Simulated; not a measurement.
## HfBe2 under changes of volume

One of the cells (13.072 Å³/atom); the others are scaled copies at fixed shape and fractional positions:

```
Hf Be
1.0
     3.77950    0.00000    0.00000
    -1.88975    3.27314    0.00000
     0.00000    0.00000    3.16996
Hf Be
1 2
Direct
  0.00000 0.00000 0.00000
  0.66667 0.33333 0.50000
  0.33333 0.66667 0.50000
```

The cell comes from a database or a generator and needn't be the stable form of this composition.

* Program: an electronic-structure code
* Functional: PBE
* Potentials or basis: built-in PAW
* Cutoff: 420 eV (not typed: the program's choice for these potentials)
* k mesh: 8 × 8 × 8
* Occupations: fermi-dirac, width 0.05 eV
* Spin: no spin polarisation

```csv
volume (Å³/atom),energy over the lowest point (meV/atom),pressure (GPa)
12.287,23.46,9.5
12.549,10.72,6.2
12.810,3.05,3.3
13.072,0.00,0.6
13.333,1.15,-1.9
13.595,?,?
13.856,14.60,-6.2
```

**Question.** What does the run at 13.595 Å³/atom give?

**Answer.** Energy over the lowest point 6.13 meV/atom; pressure -4.1 GPa.

Worked out: A Birch-Murnaghan fit of order 3 (a polynomial in V^(-2/3)) to the other rows has its minimum at 13.13 Å³/atom with B0 = V·E''(V) = 127 GPa and B' = 3.6 at fixed shape and positions, which overstates the stiffness. It gives 6.14 meV/atom at 13.595 Å³/atom, against the run's 6.13, and -dE/dV = -4.2 GPa, against -4.1.

Energies are extrapolated to zero smearing.

Timing: 7 timed runs behind this (PBE single point; inputs of 3 atoms) took 1.7 to 2.5 s of wall time each (median 1.9 s), on one thread of Intel Xeon at 2.3 GHz. Launch command: `dft run input.yaml --threads 1 --pin off --max-ram 3584MiB --backend cpu --events-out ev --progress --plain --runs-dir out`. The hosts were shared, so the times are rough. The program was a development build.
